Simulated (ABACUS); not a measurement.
# TiSe2 (P-3m1) in ABACUS: notebook

One crystal, TiSe2, is run at these levels: WC, PBEsol; tasks: single point.

The COD entry that gives the cell may itself be a prediction, so a difference from it is no test against experiment.

Everything below comes from runs of ABACUS 3.10.1. Logs are shortened: lines on timing, memory, paths and dates and some standing lists are left out, and cuts for length are marked.

## (1) The structure

It takes space group P-3m1 (No. 164, trigonal). The conventional cell has a = 3.536 Å, b = 3.536 Å, c = 6.004 Å, α = 90.00°, β = 90.00°, γ = 120.00°. Se (site symmetry 3m) is surrounded by 3 Ti at 2.55 Å. Around Ti (site symmetry -3m) lie 6 Se at 2.55 Å.

## (2) Single point, WC

Contents of INPUT:

```
INPUT_PARAMETERS
suffix              TiSe2
calculation         scf
basis_type          pw
pseudo_dir          ./
symmetry            1
dft_functional      wc
ecutwfc             87
pseudo_rcut         10
nspin               1
nbands              33
ks_solver           dav
smearing_method     fd
smearing_sigma      0.00367493
scf_thr             1e-08
scf_nmax            100
mixing_type         broyden
mixing_beta         0.7
cal_force           1
cal_stress          1
out_chg             1
kpar                4
```

Contents of STRU:

```
ATOMIC_SPECIES
Se 78.9710 Se.upf
Ti 47.8670 Ti.upf

LATTICE_CONSTANT
1.8897261246

LATTICE_VECTORS
3.5360000000 0.0000000000 0.0000000000
-1.7680000000 3.0622658278 0.0000000000
0.0000000000 0.0000000000 6.0040000000

ATOMIC_POSITIONS
Cartesian

Se
0.0
2
1.7680000002 1.0207552758 4.4717792000 1 1 1
-0.0000000002 2.0415105520 1.5322208000 1 1 1

Ti
0.0
1
0.0000000000 0.0000000000 0.0000000000 1 1 1
```

Contents of KPT:

```
K_POINTS
0
Gamma
7 7 4 0 0 0
```

Potentials or basis: PseudoDojo NC SR 0.4.1 PBEsol standard, plane waves.

Started as:

```sh
OMP_NUM_THREADS=1 mpirun -np 4 abacus > log
```

running log:

```text
ABACUS v3.10.1

               Atomic-orbital Based Ab-initio Computation at UStc

 ------------------------------------------------------------------------------------

 READING GENERAL INFORMATION
                           global_out_dir = OUT.TiSe2/
                           global_in_card = INPUT
                               pseudo_dir = ./
                              orbital_dir =
                                    DSIZE = 4
                                    GSIZE = 1

 READING UNITCELL INFORMATION
                                    ntype = 2
                  lattice constant (Bohr) = 1.88973
              lattice constant (Angstrom) = 1

 READING ATOM TYPE 1
                               atom label = Se
                      L=0, number of zeta = 1
                      L=1, number of zeta = 1
                      L=2, number of zeta = 1
             number of atom for this type = 2

 READING ATOM TYPE 2
                               atom label = Ti
                      L=0, number of zeta = 1
                      L=1, number of zeta = 1
                      L=2, number of zeta = 1
             number of atom for this type = 1

                        TOTAL ATOM NUMBER = 3
CARTESIAN COORDINATES ( UNIT =       1.889726124600 Bohr ).
    atom                   x                   y                   z     mag                  vx                  vy                  vz
tauc_Se1            1.7680000002        1.0207552758        4.4717792000  0.0000        0.0000000000        0.0000000000        0.0000000000
tauc_Se2           -0.0000000002        2.0415105520        1.5322208000  0.0000        0.0000000000        0.0000000000        0.0000000000
tauc_Ti1            0.0000000000        0.0000000000        0.0000000000  0.0000        0.0000000000        0.0000000000        0.0000000000

                          Volume (Bohr^3) = 438.725
                             Volume (A^3) = 65.0123

 Lattice vectors: (Cartesian coordinate: in unit of a_0)
               +3.536                  +0                  +0
               -1.768            +3.06227                  +0
                   +0                  +0              +6.004
 Reciprocal vectors: (Cartesian coordinate: in unit of 2 pi/a_0)
            +0.282805           +0.163278                  -0
                   -0           +0.326556                  -0
                   +0                  -0           +0.166556
 The esolver type has been set to : ksdft_pw

                PAO radial cut off (Bohr) = 10

 Read in pseudopotential file is Se.upf
                     pseudopotential type = NC
          exchange-correlation functional = PBESOL
                 nonlocal core correction = 1
                        valence electrons = 16
                                     lmax = 2
                           number of zeta = 3
                     number of projectors = 6
                           L of projector = 0
                           L of projector = 0
                           L of projector = 1
                           L of projector = 1
                           L of projector = 2
                           L of projector = 2
 XC functional updated to : wc
          exchange-correlation functional = WC
                PAO radial cut off (Bohr) = 10

 Read in pseudopotential file is Ti.upf
                     pseudopotential type = NC
          exchange-correlation functional = PBESOL
                 nonlocal core correction = 1
                        valence electrons = 12
                                     lmax = 2
                           number of zeta = 4
                     number of projectors = 6
                           L of projector = 0
                           L of projector = 0
                           L of projector = 1
                           L of projector = 1
                           L of projector = 2
                           L of projector = 2
 XC functional updated to : wc
          exchange-correlation functional = WC
     initial pseudo atomic orbital number = 28

 SETUP THE ELECTRONS NUMBER
            electron number of element Se = 16
      total electron number of element Se = 32
            electron number of element Ti = 12
      total electron number of element Ti = 12
            AUTOSET number of electrons:  = 44
                           occupied bands = 22
                                   NBANDS = 33
                                   NLOCAL = 27

%%%%%%%%%%%%%%%%%%%%%%%%%%%%%%%%%%%%%%%%%%%%%%%%%%%%%%%%%%%%%%%%%%%%%%%%%%%%%%%%%%%%%%%%%%%%%%%%%%%%%%%%%%
 Warning: the number of valence electrons in pseudopotential > 6 for Se: [Ar] 3d10 4s2 4p4
 Warning: the number of valence electrons in pseudopotential > 4 for Ti: [Ar] 3d2 4s2
 Pseudopotentials with additional electrons can yield (more) accurate outcomes, but may be less efficient.
 If you're confident that your chosen pseudopotential is appropriate, you can safely ignore this warning.
%%%%%%%%%%%%%%%%%%%%%%%%%%%%%%%%%%%%%%%%%%%%%%%%%%%%%%%%%%%%%%%%%%%%%%%%%%%%%%%%%%%%%%%%%%%%%%%%%%%%%%%%%%

 SETUP THE PLANE WAVE BASIS
 energy cutoff for charge/potential (unit:Ry) = 348
            fft grid for charge/potential = [ 40, 40, 72 ]
                        fft grid division = [ 1, 1, 1 ]
        big fft grid for charge/potential = [ 40, 40, 72 ]
                                     nbxx = 115200
                                     nrxx = 115200

 SETUP PLANE WAVES FOR CHARGE/POTENTIAL
                    number of plane waves = 48103
                         number of sticks = 1069

 PARALLEL PW FOR CHARGE/POTENTIAL
     PROC   COLUMNS(POT)             PW
        1           1069          48103
 --------------- sum -------------------
        1           1069          48103
                            number of |g| = 2221
                                  max |g| = 31.4757
[... 28 lines left out ...]
                                    IBRAV = 4
                                  BRAVAIS = HEXAGONAL CELL
                       LATTICE CONSTANT A = 3.536
                                C/A RATIO = 1.69796
Original cell was already a primitive cell.
                        ROTATION MATRICES = 24
              PURE POINT GROUP OPERATIONS = 12
                   SPACE GROUP OPERATIONS = 12
                                       C2 = 3
                                       C3 = 2
                                       C4 = 0
                                       C6 = 0
                                       S1 = 3
                                       S3 = 0
                                       S4 = 0
                                       S6 = 2
                              POINT GROUP = D_3d
                                       C2 = 3
                                       C3 = 2
                                       C4 = 0
                                       C6 = 0
                                       S1 = 3
                                       S3 = 0
                                       S4 = 0
                                       S6 = 2
               POINT GROUP IN SPACE GROUP = D_3d

 SETUP K-POINTS
                                    nspin = 1
                   Input type of k points = Monkhorst-Pack(Gamma)
                                   nkstot = 196
                       right hand lattice = 1
(for reciprocal lattice: )
                             BRAVAIS TYPE = 4
                     BRAVAIS LATTICE NAME = 04. Hexagonal cell
                                    ibrav = 4
                       right hand lattice = 1
(for k-lattice: )
                             BRAVAIS TYPE = 4
                     BRAVAIS LATTICE NAME = 04. Hexagonal cell
                                    ibrav = 4
                       right hand lattice = 1
                        ROTATION MATRICES = 24
                               nkstot_ibz = 28
K-POINTS REDUCTION ACCORDING TO SYMMETRY
     IBZ    DIRECT_X    DIRECT_Y    DIRECT_Z  WEIGHT  ibz2bz
       1  0.00000000  0.00000000  0.00000000  0.0051       0
       2 -0.14285714  0.14285714  0.00000000  0.0306       1
       3 -0.28571429  0.28571429  0.00000000  0.0306       2
       4 -0.42857143  0.42857143  0.00000000  0.0306       3
       5 -0.14285714  0.28571429  0.00000000  0.0306       8
       6 -0.28571429  0.42857143  0.00000000  0.0612       9
[... 20 lines left out ...]
      27  0.42857143  0.42857143  0.50000000  0.0306     108
      28  0.42857143  0.28571429  0.50000000  0.0306     114

                               nkstot now = 28
[... K-POINTS DIRECT COORDINATES: 28 rows ...]

           k-point number in this process = 7
       minimum distributed K point number = 7
[... stars of the k points ...]

[... K-POINTS CARTESIAN COORDINATES: 7 rows ...]

[... K-POINTS DIRECT COORDINATES: 7 rows ...]

 SETUP PLANE WAVES FOR WAVE FUNCTIONS
     energy cutoff for wavefunc (unit:Ry) = 87
              fft grid for wave functions = [ 40, 40, 72 ]
                    number of plane waves = 7717
                         number of sticks = 313

 PARALLEL PW FOR WAVE FUNCTIONS
     PROC   COLUMNS(POT)             PW
        1            313           7717
 --------------- sum -------------------
        1            313           7717

 SETUP NONLOCAL PSEUDOPOTENTIALS IN PLANE WAVE BASIS
 Se non-local projectors:
 projector 1 L=0
 projector 2 L=0
 projector 3 L=1
 projector 4 L=1
 projector 5 L=2
 projector 6 L=2
 Ti non-local projectors:
 projector 1 L=0
 projector 2 L=0
 projector 3 L=1
 projector 4 L=1
 projector 5 L=2
 projector 6 L=2
      TOTAL NUMBER OF NONLOCAL PROJECTORS = 54

 Init Non-Local PseudoPotential table :
 Init Non-Local-Pseudopotential done.

                                     npwx = 6032

 Make real space PAO into reciprocal space.
       max mesh points in Pseudopotential = 1001
     dq(describe PAO in reciprocal space) = 0.01
                                    max q = 1124

 number of pseudo atomic orbitals for Se is 3
WARNING: norm of atomic wavefunction # 3 of atomic type Se is 0.999992, renormalized

 number of pseudo atomic orbitals for Ti is 4
WARNING: norm of atomic wavefunction # 3 of atomic type Ti is 0.999985, renormalized
WARNING: norm of atomic wavefunction # 4 of atomic type Ti is 0.999645, renormalized

 -------------------------------------------
 SELF-CONSISTENT
 -------------------------------------------
                                 init_chg = atomic

 PW ALGORITHM --------------- ION=   1  ELEC=   1--------------------------------

 Notice: Threshold on eigenvalues was too large.
 hsover_error=0.44 > DRHO=0.11606
 Origin diag ethr = 0.01
 New diag ethr = 0.000263773

 Density error is 0.116175520721
                          Error Threshold = 0.000263772878155
----------------------------------------------------------
     Energy           Rydberg                 eV
----------------------------------------------------------
 E_KohnSham     -603.8424422119      -8215.6979083169
 E_Harris       -603.5372988322      -8211.5462196472
 E_Fermi        0.7338863635         9.9850362277
----------------------------------------------------------
[... 87 lines left out ...]
 Density error is 2.13642731662e-09
                          Error Threshold = 5.30360268318e-11
----------------------------------------------------------
     Energy           Rydberg                 eV
----------------------------------------------------------
 E_KohnSham     -603.8843090935      -8216.2675364644
 E_KS(sigma->0) -603.8839717011      -8216.2629460055
 E_Harris       -603.8843963014      -8216.2687229892
 E_band         -67.0131302114       -911.7604116912
 E_one_elec     -324.0374165266      -4408.7552299611
 E_Hartree      172.2297163130       2343.3055067799
 E_xc           -113.7876326590      -1548.1601660927
 E_Ewald        -338.2883014361      -4602.6484662727
 E_entropy(-TS) -0.0006747848        -0.0091809178
 E_descf        0.0000000000         0.0000000000
 E_exx          0.0000000000         0.0000000000
 E_Fermi        0.7303641640         9.9371142458
----------------------------------------------------------

 charge density convergence is achieved
 final etot is -8216.2675365 eV
 EFERMI = 9.9371142458 eV

 STATE ENERGY(eV) AND OCCUPATIONS    NSPIN == 1
 1/7 kpoint (Cartesian) = 0.0000 0.0000 0.0000 (6009 pws)
       1       -47.4440      0.0102041
       2       -37.4802      0.0102041
       3       -37.4802      0.0102041
       4       -37.4800      0.0102041
       5       -37.4800      0.0102041
       6       -37.4665      0.0102041
[... 200 lines left out ...]
      32        19.9356    1.74489e-88
      33        20.6354        0.00000

[... levels at 1 further k points ...]

------------------------------------------------------------------------------------------
 TOTAL-FORCE (eV/Angstrom)
------------------------------------------------------------------------------------------
                       Se1         0.0000000000         0.0000000000         0.0774245965
                       Se2         0.0000000000         0.0000000000        -0.0774245965
                       Ti1         0.0000000000         0.0000000000         0.0000000000
------------------------------------------------------------------------------------------

----------------------------------------------------------------
 TOTAL-STRESS (KBAR)
----------------------------------------------------------------
       -26.9191894000         0.0000000000        -0.0000000000
         0.0000000000       -26.9191893997         0.0000000000
         0.0000000000         0.0000000000       -13.0873905896
----------------------------------------------------------------
 TOTAL-PRESSURE: -22.308590 KBAR

 --------------------------------------------
 !FINAL_ETOT_IS -8216.2675364644237561 eV
 --------------------------------------------
```

Run time: 18 s. Hardware: 4 MPI ranks of Intel Xeon 6975P-C (Granite Rapids), shared host; peak memory 0.6 GiB.

What came out:

```
Free energy            : -8216.2675 eV
Pressure               : -2.2 GPa
Largest force          : 0.077 eV/Å
Band gap on the k mesh : none (metal or under the smearing width)
```

Forces in eV/Å, atoms in the order of the input:
```
Se   0.000  0.000  0.077
Se   0.000  0.000 -0.077
Ti   0.000  0.000  0.000
```

Levels at points of the mesh, in eV from the Fermi level:
| k point | band 19 | band 20 | band 21 | band 22 | band 23 | band 24 | band 25 | band 26 |
| --- | --- | --- | --- | --- | --- | --- | --- | --- |
| (0.00, 0.00, 0.00) | -2.32 | 0.18 | 0.45 | 0.45 | 0.47 | 0.47 | 0.63 | 3.32 |
| (0.00, 0.00, 0.50) | -2.26 | -2.26 | 0.25 | 0.25 | 0.43 | 0.43 | 1.21 | 3.65 |

Caveat: the potentials were made for another functional, which shifts forces and pressure; this functional lacks dispersion, which binds the layers, so the pressure and a relaxed spacing across them are unreliable.

## (3) Single point, PBEsol

Contents of run_abacus.py:

```python
"""ABACUS run from a structure file: ASE reads it, the script writes STRU, KPT and INPUT."""
import re
import subprocess
from ase.io import read
from ase.units import Bohr

atoms = read("TiSe2.xyz")
atoms = atoms[(-atoms.numbers).argsort(kind="stable")]  # ABACUS lists atoms element by element
pseudo = {'Se': 'Se.upf', 'Ti': 'Ti.upf'}
orbital = {}
magmoms = None
kmesh = [7, 7, 4]
params = {
    'suffix': 'TiSe2',
    'calculation': 'scf',
    'basis_type': 'pw',
    'pseudo_dir': './',
    'symmetry': 1,
    'dft_functional': 'pbesol',
    'ecutwfc': 105,
    'pseudo_rcut': 10,
    'nspin': 1,
    'nbands': 42,
    'ks_solver': 'dav',
    'smearing_method': 'fd',
    'smearing_sigma': 0.00367493,
    'scf_thr': 1e-08,
    'scf_nmax': 100,
    'mixing_type': 'broyden',
    'mixing_beta': 0.7,
    'cal_force': 1,
    'cal_stress': 1,
    'out_chg': 1,
    'out_pot': 2,
    'out_elf': 1,
}

symbols = atoms.get_chemical_symbols()
elements = list(dict.fromkeys(symbols))
lines = ["ATOMIC_SPECIES"] + [f"{e} {atoms.get_masses()[symbols.index(e)]:.4f} {pseudo[e]}" for e in elements]
if orbital:
    lines += ["", "NUMERICAL_ORBITAL"] + [orbital[e] for e in elements]
lines += ["", "LATTICE_CONSTANT", f"{1 / Bohr:.10f}", "", "LATTICE_VECTORS"]
lines += [" ".join(f"{x:.10f}" for x in v) for v in atoms.cell]
lines += ["", "ATOMIC_POSITIONS", "Direct"]
for e in elements:
    lines += ["", e, "0.0", str(symbols.count(e))]
    for i, p in enumerate(atoms.get_scaled_positions(wrap=False)):
        if symbols[i] == e:
            mag = "" if magmoms is None else " mag " + " ".join(str(x) for x in (magmoms[i] if isinstance(magmoms[i], list) else [magmoms[i]]))
            lines.append(" ".join(f"{x:.10f}" for x in p) + " 1 1 1" + mag)
open("STRU", "w").write("\n".join(lines) + "\n")
open("KPT", "w").write("K_POINTS\n0\nGamma\n%d %d %d 0 0 0\n" % tuple(kmesh))
open("INPUT", "w").write("INPUT_PARAMETERS\n" + "".join(f"{k:<20s}{v}\n" for k, v in params.items()))

done = subprocess.run(['mpirun', '-np', '4', 'abacus'])
if done.returncode:
    raise SystemExit(done.returncode)
log = open("OUT.TiSe2/running_scf.log").read()
print("final energy (eV):", re.findall(r"FINAL_ETOT_IS (\S+)", log))
```

Contents of TiSe2.xyz:

```xyz
3
Lattice="3.5360000000 0.0000000000 0.0000000000 -1.7680000000 3.0622658278 0.0000000000 0.0000000000 0.0000000000 6.0040000000" Properties=species:S:1:pos:R:3 pbc="T T T"
Se     1.7680000002      1.0207552758      4.4717792000
Se    -0.0000000002      2.0415105520      1.5322208000
Ti     0.0000000000      0.0000000000      0.0000000000
```

Potentials or basis: PseudoDojo NC SR 0.4 PBEsol stringent, plane waves.

Started as:

```sh
OMP_NUM_THREADS=1 python run_abacus.py > log
```

Wall time 27 s (4 MPI ranks of Intel Xeon 6975P-C (Granite Rapids), shared host); peak memory 0.48 GiB.

The run converged. Its results:

```
Free energy            : -20017.0066 eV
Pressure               : -2.3 GPa
Largest force          : 0.077 eV/Å
Band gap on the k mesh : none (metal or under the smearing width)
```

Forces on the atoms (eV/Å):
```
Se   0.000  0.000  0.077
Se   0.000  0.000 -0.077
Ti   0.000  0.000  0.000
```

Stress tensor (GPa, compression positive):
```
-2.90  0.00  0.00
 0.00 -2.90  0.00
 0.00  0.00 -1.23
```

Levels at points of the mesh, in eV from the Fermi level:
```csv
k point,band 28,band 29,band 30,band 31,band 32,band 33
"(0.00, 0.00, 0.00)",0.19,0.46,0.46,0.48,0.48,0.63
"(0.00, 0.00, 0.50)",-2.25,0.26,0.26,0.44,0.44,1.21
```

Caveat: this functional lacks dispersion, which binds the layers, so the pressure and a relaxed spacing across them are unreliable.
